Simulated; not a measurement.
The system is TaP.

```
Ta P
1.0
    -1.66250    1.66250    5.70070
     1.66250   -1.66250    5.70070
     1.66250    1.66250   -5.70070
Ta P
2 2
Direct
  0.74958 0.74958 0.00000
  0.49958 0.99958 0.50000
  0.16642 0.16642 0.00000
  0.91642 0.41642 0.50000
```

The cell is a database's computed one.

- Program: an electronic-structure code
- Task: relaxation of cell and atoms
- Functional: revPBE
- Potentials or basis: built-in PAW
- Cutoff: 420 eV (not typed: the program's choice for these potentials)
- k mesh: 11 × 11 × 11
- Occupations: fermi-dirac, width 0.05 eV
- Spin: no spin polarisation

At the start: volume 15.76 Å³/atom.

Problem. Where does the relaxation end?

Solution. It ends after 5 steps and the volume is 16.05 Å³/atom (+1.8 %); space group I4_1md (No. 109, to 0.05 Å).

Step by step:
```tsv
step	energy change (eV)	largest force (eV/Å)	volume (Å³)
1	0.0000	0.0118	63.02
2	-0.0074	0.0081	64.95
3	-0.0134	0.0045	64.20
4	-0.0135	0.0008	64.18
5	-0.0138	0.0008	64.18
```

Final structure:
```
Ta P
1.0
    -1.67355    1.67355    5.72884
     1.67355   -1.67355    5.72884
     1.67355    1.67355   -5.72884
Ta P
2 2
Cartesian
  0.0000 0.0000 8.5879
  1.6735 0.0000 5.7235
  0.0000 0.0000 1.9074
  0.0000 1.6735 4.7718
```

Caveat: the plane-wave basis is chosen anew once the cell has moved, so the energies of steps on either side of that aren't comparable; the PAW data sets come from PBE, with cores solved anew for the run's functional, which leaves a small shift of forces and pressure.

Cost: the revPBE cell relaxation behind this (4 atoms in its input) needed 30 s of wall time on 2 threads of Intel Xeon Platinum 8175M (Skylake/Cascade Lake), with a peak memory of 0.53 GiB. The command was `dft run input.yaml --threads 2 --pin off --max-ram 5632MiB --backend cpu --events-out ev --progress --plain --runs-dir out`. The host was shared, and the program was a development build.
